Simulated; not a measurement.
**CsI (Fm-3m): G0W0 against its settings**

CsI (Fm-3m) from a database of computed structures, relaxed with r2SCAN; one-shot G0W0 without spin-orbit coupling. The values are computed, spin-unpolarised, and not measurements.

```xyz
2
Lattice="0.0000 3.8928 3.8928 3.8928 0.0000 3.8928 3.8928 3.8928 0.0000" Properties=species:S:1:pos:R:3 pbc="T T T"
Cs    0.0000    0.0000    0.0000
I     3.8928    3.8928    3.8928
```

Gaps are read over the mesh points alone. G0W0 here is at a finite number of bands, screening cutoff and k mesh, not at the basis limit.
```csv
start,potentials,frequency model,mesh,empty bands,screening cutoff (eV),Kohn-Sham gap (eV),G0W0 gap (eV),rough cost
r2SCAN,PAW,contour deformation,4×4×4,443,140,4.48,6.33,11 core-minutes
r2SCAN,PAW,contour deformation,4×4×4,815,210,4.48,6.38,50 core-minutes
HSE06,PAW,contour deformation,4×4×4,443,140,4.89,6.48,30 core-minutes
LDA,PAW,contour deformation,4×4×4,443,140,3.56,5.85,9 core-minutes
PBE,PAW,contour deformation,4×4×4,443,140,3.93,6.03,9 core-minutes
r2SCAN,PAW,Godby-Needs pole,4×4×4,443,140,4.48,6.29,15 core-minutes
r2SCAN,PAW,contour deformation,4×4×4,191,80,4.48,6.18,2.3 core-minutes
r2SCAN,norm-conserving,contour deformation,4×4×4,443,140,4.48,6.33,23 core-minutes
```

Over the mesh points the r2SCAN gap of 4.48 eV becomes a quasiparticle gap of 6.38 eV (direct at Γ), a change of +1.90 eV. Renormalisation factors Z lie between 0.81 and 0.86.

Raising bands and cutoff together moves the gap by +0.15 eV (80 to 140 eV), then +0.05 eV (140 to 210 eV); the last step is still large, so the basis limit isn't reached. Starting from HSE06 (4.89 eV against r2SCAN's 4.48 eV) gives 6.48 eV, +0.15 eV from G0W0@r2SCAN at the same screening cutoff. Starting from LDA (3.56 eV against r2SCAN's 4.48 eV) gives 5.85 eV, -0.48 eV from G0W0@r2SCAN at the same screening cutoff. Starting from PBE (3.93 eV against r2SCAN's 4.48 eV) gives 6.03 eV, -0.30 eV from G0W0@r2SCAN at the same screening cutoff. The Godby-Needs plasmon pole differs from contour deformation by -0.04 eV. Norm-conserving potentials (wave cutoff 1230 eV against 500 eV) shift the quasiparticle gap by 0.00 eV and the r2SCAN gap by 0.00 eV. r2SCAN runs take a wave cutoff of 500 eV.

Hardware used for the timed runs behind this: 2 threads of Arm Neoverse N1. The hosts were shared with other jobs. The program was a development build.
